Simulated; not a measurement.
The geometry is COD entry 2102244, unchecked; take it as a test cell. The listed cell was then made from it by scaling, straining or moving an atom.

An input for WC: DFT, r2SCAN, all-electron LAPW, scalar-relativistic.

Command: `dft run input.yaml --threads 1 --pin off --max-ram 2048MiB --backend cpu --events-out ev --progress --plain --runs-dir out` The run took 57 s on 1 thread of Arm Neoverse V2, with other jobs on the host, peak memory 0.53 GiB.

```yaml
crystal:
  lattice:
    - [2.9386703057, 0.0, 0.0]
    - [-1.4693351528, 2.5449631381, 0.0]
    - [0.0, 0.0, 2.8662279534]
  atoms:
    - { symbol: W, position: [0.0, 0.0, 0.0] }
    - { symbol: C, position: [0.6666666667, 0.3333333333, 0.5] }
kpoints:
  mp_grid: { grid: [13, 13, 12] }
scf:
  occupations: { method: fermi_dirac, width: 0.05 }
hamiltonian:
  xc: r2scan
  pseudopotentials: { kind: all_electron, lapw: { basis_error: 0.001 } }
output:
  forces: true
  stress: true
  eigenvalues: true
```

Set-up and iterations as logged by the program (the results part is left out, to be predicted):

```
LAPW: plane waves up to 9.261 Å⁻¹, error target 1.0e-3 eV per atom; small_component_spin mean_spin; C in spheres of 0.917 Å, 6 of its electrons in bands, Dirac shells []; W in spheres of 1.303 Å, 44 of its electrons in bands, Dirac shells []
Engine: dft
Pseudopotentials: kind: all_electron
Pseudopotential: W, LAPW, valence charge 44, Koelling and Harmon's equation, gaussian nucleus
Pseudopotential: C, LAPW, valence charge 6, Koelling and Harmon's equation, gaussian nucleus
Functional definition: r2SCAN
  parameter k0 = 0.174
  parameter k1 = 0.065
  parameter a1 = 4.9479
  exchange = r2scan_x(k0 = k0, k1 = k1, a1 = a1)
  correlation = r2scan_c
Crystal: 2 atoms, lattice volume = 21.436 Å³
Basis set: ecut = 326.74899039314784 eV, 291 PW (Γ), exchange–correlation at level 3
Bands: 30, of which v1, the nominal top of the filled ones, is band 25 counted from 1 (24 counted from 0)
Symmetry: 12 space group operations
Space group: P-6m2 (ITA 187), of the structure as read, at distance tolerance 2.8e-5 Å
k-points: 147 of 2028 (time reversal used)
Non-local potential: W, projectors of the file, none
Non-local potential: C, projectors of the file, none
Initial density: superposition of atomic densities (chi_scale 0.1, normalization cell, long waves kept (reshape's long-wave potential 0.00 eV rms))
Initial wavefunctions: plane waves of lowest kinetic energy (no species holds an atomic orbital)
Functional: x = r2scan, c = r2scan; τ floored in thin density (d = 2e-4 eV/Å³)
iter 1 solved again at ethr=6.79e-3 eV; its pass at ethr=1.00e-1 eV (dr2=3.40e0 eV) is discarded
SCF iter   1: F=—  HF=-440289.874087 eV  |F-HF|=—  |Δ(HF+E_count)|=         —  Δρ=1.13e-1  dr2=3.40e0  dr2_τ=3.61e0  ethr=6.79e-3  ⟨swp⟩=2.0  Hψ=27277  notcnv=0
iter 2 solved again at ethr=4.06e-4 eV; its pass at ethr=6.79e-3 eV (dr2=2.03e-1 eV) is discarded
SCF iter   2: F=—  HF=-440288.763010 eV  |F-HF|=—  |Δ(HF+E_count)|=    1.11e0  Δρ=2.94e-2  dr2=2.03e-1  dr2_τ=1.59e0  ethr=4.06e-4  ⟨swp⟩=2.0  Hψ=22836  notcnv=0
SCF iter   3: F=—  HF=-440288.819222 eV  |F-HF|=—  |Δ(HF+E_count)|=         —  Δρ=1.21e-2  dr2=1.73e-2  dr2_τ=5.36e-2  ethr=4.06e-4  ⟨swp⟩=3.0  Hψ=13856  notcnv=0
the basis was enlarged: its passes take 7.2 MiB over the memory plan, 1 of 1 planned eigensolver slots
SCF iter   4: F=—  HF=-440288.857340 eV  |F-HF|=—  |Δ(HF+E_count)|=   3.81e-2  Δρ=4.06e-3  dr2=1.79e-3  dr2_τ=3.88e-1  ethr=3.46e-5  ⟨swp⟩=3.0  Hψ=14197  notcnv=0
SCF iter   5: F=—  HF=-440288.856896 eV  |F-HF|=—  |Δ(HF+E_count)|=   4.44e-4  Δρ=2.00e-3  dr2=6.06e-4  dr2_τ=1.81e-3  ethr=3.58e-6  ⟨swp⟩=3.0  Hψ=13507  notcnv=0
SCF iter   6: F=—  HF=-440288.857306 eV  |F-HF|=—  |Δ(HF+E_count)|=   4.10e-4  Δρ=1.90e-4  dr2=5.01e-6  dr2_τ=2.64e-6  ethr=1.21e-6  ⟨swp⟩=3.0  Hψ=13411  notcnv=0
SCF iter   7: F=—  HF=-440288.857309 eV  |F-HF|=—  |Δ(HF+E_count)|=   2.92e-6  Δρ=5.74e-5  dr2=4.91e-7  dr2_τ=5.52e-8  ethr=1.00e-8  ⟨swp⟩=3.0  Hψ=13561  notcnv=0
SCF iter   8: F=-440288.857309 eV  HF=-440288.857309 eV  |F-HF|=1.92e-9  |Δ(HF+E_count)|=   4.15e-7  Δρ=8.93e-6  dr2=1.07e-8  dr2_τ=7.93e-9  ethr=9.82e-10  ⟨swp⟩=3.0  Hψ=13554  notcnv=0
```

(1) What pressure will this run report?

## Answers

(1) -10.87 GPa (positive in compression).
